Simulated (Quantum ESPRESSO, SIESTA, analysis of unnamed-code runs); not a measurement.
## C (Fd-3m):H_i (antibonding, by C), a ladder of methods on one cell (SIESTA)

Question: at which Fermi levels does H_i (antibonding, by C) in C (Fd-3m) change its charge, and how much of the answer depends on the k-points? The model is a cell of 64 host atoms with 1 H put in.

Program: SIESTA 5.4.2. Level of theory: SIESTA numerical-orbital DFT, PBEsol, DZP basis, PseudoDojo 0.4.1 potentials converted to PSML; charged supercells in a uniform background, point-charge correction with alignment at far sites. Results are calculated unless marked as measured.

## (1) The structure

The cell holds 65 atoms: 64 C and 1 H. Its edges and angles: a = 7.154 Å, b = 7.154 Å, c = 7.154 Å, α = 90.0°, β = 90.0°, γ = 90.0°. It derives from C (space group Fd-3m). Nearest the centre at fractional (0.589, 0.589, 0.411): H65 at 0.00 Å, C57 at 1.11 Å, C38 at 1.58 Å, C23 at 1.58 Å, C61 at 1.58 Å, C50 at 1.75 Å, C51 at 1.75 Å, C60 at 1.75 Å.

Coordinates:

```xyz
65
Lattice="7.1537 0.0000 0.0000 0.0000 7.1537 0.0000 0.0000 0.0000 7.1537" Properties=species:S:1:pos:R:3 pbc="T T T"
C     0.0000    0.0000    0.0000
C     0.0000    1.7884    1.7884
C     1.7884    0.0000    1.7884
C     1.7884    1.7884    0.0000
C     0.8942    0.8942    0.8942
C     0.8942    2.6826    2.6826
C     2.6826    0.8942    2.6826
C     2.6826    2.6826    0.8942
C     0.0000    0.0000    3.5768
C     0.0000    1.7884    5.3653
C     1.7884    0.0000    5.3653
C     1.7884    1.7884    3.5769
C     0.8942    0.8942    4.4711
C     0.8942    2.6826    6.2595
C     2.6826    0.8942    6.2595
C     2.6826    2.6826    4.4711
C     0.0000    3.5768    0.0000
C     0.0000    5.3653    1.7884
C     1.7884    3.5769    1.7884
C     1.7884    5.3653    0.0000
C     0.8942    4.4711    0.8942
C     0.8942    6.2595    2.6826
C     2.6826    4.4711    2.6826
C     2.6826    6.2595    0.8942
C     0.0000    3.5769    3.5769
C     0.0000    5.3653    5.3653
C     1.7884    3.5769    5.3653
C     1.7884    5.3653    3.5769
C     0.8942    4.4711    4.4711
C     0.8942    6.2595    6.2595
C     2.6827    4.4711    6.2595
C     2.6827    6.2595    4.4711
C     3.5768    0.0000    0.0000
C     3.5769    1.7884    1.7884
C     5.3653    0.0000    1.7884
C     5.3653    1.7884    0.0000
C     4.4711    0.8942    0.8942
C     4.4711    2.6826    2.6826
C     6.2595    0.8942    2.6826
C     6.2595    2.6826    0.8942
C     3.5769    0.0000    3.5769
C     3.5769    1.7884    5.3653
C     5.3653    0.0000    5.3653
C     5.3653    1.7884    3.5769
C     4.4711    0.8942    4.4711
C     4.4711    2.6827    6.2595
C     6.2595    0.8942    6.2595
C     6.2595    2.6827    4.4711
C     3.5769    3.5769    0.0000
C     3.5769    5.3653    1.7884
C     5.3653    3.5769    1.7884
C     5.3653    5.3653    0.0000
C     4.4711    4.4711    0.8942
C     4.4711    6.2595    2.6827
C     6.2595    4.4711    2.6827
C     6.2595    6.2595    0.8942
C     3.5769    3.5769    3.5769
C     3.5769    5.3653    5.3653
C     5.3653    3.5769    5.3653
C     5.3653    5.3653    3.5769
C     4.4711    4.4711    4.4711
C     4.4711    6.2595    6.2595
C     6.2595    4.4711    6.2595
C     6.2595    6.2595    4.4711
H     4.2161    4.2161    2.9377
```

Known beforehand: the electronic dielectric constant, 5.80, and the static one, 5.80, from a response run on this crystal (DFPT, PBEsol, Quantum ESPRESSO) at that run's own cell.

The cell's shortest repeat is 7.2 Å.

The primitive cell was relaxed at this level beforehand, to 11.44 Å³.

The defect-free supercell was relaxed beforehand, from displaced atoms: they ended at most 0.00 Å from the sites they started about, so the symmetric structure holds.

## (2) Band edges

Levels are counted from the valence top, which comes from the unit cell, dense mesh; the energy of the host comes from the defect-free supercell at the defects' own k-points, so that the host's part of the sampling error cancels.

host.fdf reads:

```
SystemName                      C
SystemLabel                     host
NumberOfSpecies                 1
NumberOfAtoms                   2
%block ChemicalSpeciesLabel
  1    6 C
%endblock ChemicalSpeciesLabel
LatticeConstant                 1.0 Ang
%block LatticeVectors
     0.000004000     1.788427000     1.788427000
     1.788427000     0.000004000     1.788427000
     1.788427000     1.788427000     0.000004000
%endblock LatticeVectors
AtomicCoordinatesFormat         Fractional
%block AtomicCoordinatesAndAtomicSpecies
    -0.000000280    -0.000000280    -0.000000280  1
     0.250000140     0.250000140     0.250000140  1
%endblock AtomicCoordinatesAndAtomicSpecies
%block kgrid.MonkhorstPack
   16   0   0  0.00
    0  16   0  0.00
    0   0  16  0.00
%endblock kgrid.MonkhorstPack
XC.Functional                   GGA
XC.Authors                      PBEsol
PAO.BasisSize                   DZP
PAO.EnergyShift                 0.005 Ry
Mesh.Cutoff                     300 Ry
OccupationFunction              FD
ElectronicTemperature           0.01 eV
MaxSCFIterations                150
SCF.MustConverge                true
SCF.Mixer.Method                Pulay
SCF.Mixer.Weight                0.2
SCF.Mixer.History               10
SCF.DM.Tolerance                1.0e-4
SCF.H.Tolerance                 1.0e-3 eV
WriteForces                     true
Charge.Mulliken                 end
```

Launch:

```
> OMP_NUM_THREADS=1 siesta host.fdf > host.out
```

The log of the run:

```text
Version         : 5.4.2

                           ***********************
                           *  WELCOME TO SIESTA  *
                           ***********************

[...]
reinit: Reading from file host.fdf

reinit: -----------------------------------------------------------------------
reinit: System Name: C
reinit: -----------------------------------------------------------------------
reinit: System Label: host
reinit: -----------------------------------------------------------------------

initatom: Reading input for the pseudopotentials and atomic orbitals ----------
Species number:   1 Atomic number:    6 Label: C

[... pseudopotential checks and orbital generation ...]

prinput: Basis input

PAO.BasisType split

%block ChemicalSpeciesLabel
    1    6 C                       # Species index, atomic number, species label
%endblock ChemicalSpeciesLabel

%block PAO.Basis                 # Define Basis set
# WARNING: This information might be incomplete!
C                     2                    # Species label, number of l-shells
 n=2   0   2                         # n, l, Nzeta
[...]
(Free)E + p*V (eV/cell)     -326.4426
Target enthalpy (eV/cell)     -326.4402
[...]
siesta: Final energy (eV):
siesta:  Band Struct. =    -120.418726
siesta:       Kinetic =     226.061554
siesta:       Hartree =      25.569913
siesta:         Exch. =    -105.270433
siesta:         Corr. =     -11.637366
siesta:   Exch.-corr. =    -116.907799
siesta:  Ion-electron =    -268.507414
siesta:       Ion-ion =    -192.656426
siesta:         Total =    -326.440172
siesta:         Fermi =      -3.772817
[...]
siesta: Stress tensor (static) (eV/Ang**3):
siesta:     0.000215   -0.000002   -0.000002
siesta:    -0.000002    0.000215   -0.000002
siesta:    -0.000002   -0.000002    0.000215
[...]
siesta: Cell volume =         11.440426 Ang**3
[...]
siesta: Pressure (static):
siesta:                Solid            Molecule  Units
siesta:          -0.00000234         -0.00000242  Ry/Bohr**3
siesta:          -0.00021500         -0.00022245  eV/Ang**3
siesta:          -0.34446599         -0.35641008  kBar
[...]
mulliken: Qtot =        8.000

Mulliken Atomic Populations:
Atom #   charge [q] valence [e]  Species
     1    -0.000000    4.000000  C
     2     0.000000    4.000000  C
 Total     0.000000

Job completed
```

Run time: 45 s. Hardware: 1 MPI rank of Arm Neoverse V1, shared host; peak memory 0.18 GiB.

The gap at this level is 4.11 eV.

Test of the sampling: at one point at (¼, ¼, ¼) the host's energy lies under 1 meV an atom below its value on the primitive cell's dense mesh, close enough for the relaxations.

[end of part 1 of 3]

[Logs are printed without paths, hosts, clocks, repeated set-up lines and the standing remarks that a program may print on its own settings, such as how far it seeks lower states.]

[Hosts, paths, dates, database ids (printed as entryN), source tags and the programs' standing remarks are cut or masked in the printed files.]

[For some hosts the program warned that the k-mesh of the response run may be too coarse for force constants and the static dielectric constant; such warnings are not shown here.]

[Charge tables in the logs are Mulliken or Hirshfeld populations, whose sizes and signs can differ; where basis functions stand at a vacancy, SIESTA counts their charge against the missing atom's valence.]

[In relaxation paths of CP2K, step 0 can be the structure after the first move, since the trajectory file begins there, and the last row can be the final structure solved once more.]

[This study's Quantum ESPRESSO runs used version 7.5.]
